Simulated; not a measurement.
## Ionic part of the dielectric constant of CsH at 3 GPa, mode by mode

Level of theory: DFT PBEsol, scalar-relativistic, plane waves, PAW. Settings: 420 eV plane-wave cutoff, Γ-centred 8×8×8 mesh, fixed occupations. No spin polarisation. Phonons by linear response, acoustic sum rule imposed.

It takes space group Pm-3m (No. 221, cubic). Conventional cell: a = 3.549 Å, b = 3.549 Å, c = 3.549 Å, α = 90.00°, β = 90.00°, γ = 90.00°. Cs (site symmetry m-3m) is surrounded by 8 H at 3.07 Å. H (site symmetry m-3m) has 8 Cs at 3.07 Å as nearest neighbours.

Spin–orbit coupling is left out, which matters for heavy elements. The run warned that the force constants aren't converged on this k mesh, so the frequencies and all that is formed from them are rough.

The primitive cell has V = 44.71 Å³ and ε∞,zz = 4.348. Each polar mode adds Δε = (4.92064×10⁷/V)·S/ν² along z, with S its oscillator strength in e²/amu, ν in cm⁻¹ and V in Å³.

Question: From these modes, find each Δε and ε0,zz.
```
ν (cm⁻¹) S_zz (e²/amu)
   492.6          1.364
```

Answer:
| ν (cm⁻¹) | Δε |
| --- | --- |
| 492.6 | 6.19 |

The sum is 6.188, so ε0,zz = 10.54; the run's tensor has 10.54.

Question: Where do the longitudinal modes lie for a wave vector along z?

Answer: At 767 cm⁻¹. The Lyddane–Sachs–Teller product Π(ν_LO/ν_TO)² = 2.42 matches ε0/ε∞ = 2.42.

This CsCl-type form isn't the usual stable structure of the compound at low pressure.

Cost: the PBEsol phonon run behind this took 19 s of wall time on one thread (processor not recorded). The program was a development build.
